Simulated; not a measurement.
MgS:

```
S Mg
1.0
     0.00000    2.83312    2.83312
     2.83312    0.00000    2.83312
     2.83312    2.83312    0.00000
S Mg
1 1
Direct
  0.25000 0.25000 0.25000
  0.00000 0.00000 0.00000
```

The cell comes from a database or a generator and needn't be the stable form of this composition.

Base run:

* Program: an electronic-structure code
* Functional: PBEsol
* Potentials or basis: all-electron LAPW, scalar-relativistic
* Cutoff: 208 eV (chosen from the basis error)
* Basis error allowed: 0.001 eV/atom
* k mesh: 8 × 8 × 8
* Occupations: fermi-dirac, width 0.05 eV
* Spin: no spin polarisation

Its results: band gap on the k mesh 3.28 eV, direct; pressure -0.5 GPa.

**Question.** The run is repeated on the same cell with these changes: functional from PBEsol to r2SCAN. What comes out?

**Answer.** Band gap on the k mesh 4.13 eV, direct; pressure -0.1 GPa.

r2SCAN gives the wider gap, since meta-GGAs in the generalised Kohn-Sham scheme recover part of the derivative discontinuity.

Wall-clock times with 2 atoms in the input: PBEsol band structure, 21 s; r2SCAN band structure, 24 s. They ran on one thread of Intel Xeon at 2.5 GHz (Skylake/Cascade Lake). Each time covers all that its run computed. The hosts were shared with other jobs. The program was a development build.
